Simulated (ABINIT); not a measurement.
# LaP: relaxation of cell and atoms with PBEsol

LaP:

```
La P
1.0
     0.00000    3.01250    3.01250
     3.01250    0.00000    3.01250
     3.01250    3.01250    0.00000
La P
1 1
Direct
  0.00000 0.00000 0.00000
  0.50000 0.50000 0.50000
```

```yaml
Program: ABINIT 10.8.3 (patched build)
Task: relaxation of cell and atoms
Functional: PBEsol
Potentials_or_basis: PseudoDojo NC SR PBEsol v0.4.1 standard
Cutoff: 1497 eV
k_mesh: 6 × 6 × 6
Occupations: fermi-dirac, width 0.05 eV
Spin: no spin polarisation
Cell_freedom_optcell: 2
Optimiser_ionmov: 2
Cutoff_smearing_ecutsm_Ha: 0.5
Force_stop_Ha/bohr: 2e-05
```

```json
{"Relaxed volume": "26.71 Å³/atom", "Relaxed cell": "a = 4.227 Å, b = 4.227 Å, c = 4.227 Å, α = 60.00°, β = 60.00°, γ = 60.00°", "Space group after relaxing (to 0.05 Å)": "Fm-3m (No. 225)", "Energy gained by relaxing": "3.5 meV/atom", "Ionic steps": "4", "Pressure after relaxing": "0.0 GPa", "Band gap on the k mesh": "none (metal or under the smearing width)"}
```

Step by step:
| step | energy change (eV) | largest force (eV/Å) | pressure (GPa) | volume (Å³) |
| --- | --- | --- | --- | --- |
| 1 | 0.0000 | 0.0000 | -1.73 | 54.68 |
| 2 | -0.0028 | 0.0000 | -1.35 | 54.39 |
| 3 | -0.0069 | 0.0000 | 0.03 | 53.40 |
| 4 | -0.0069 | 0.0000 | 0.00 | 53.42 |

Final structure:
```
CELL_PARAMETERS angstrom
0.00000 2.98919 2.98919
2.98919 0.00000 2.98919
2.98919 2.98919 0.00000
ATOMIC_POSITIONS crystal
La 0.00000 0.00000 0.00000
P 0.50000 0.50000 0.50000
```

It took 2.7 min on 4 MPI ranks on Intel(R) Xeon(R) 6975P-C (Granite Rapids), with other jobs on the host, peak memory 0.52 GiB a rank.

The run has no spin-orbit coupling, so splittings on La are missing.
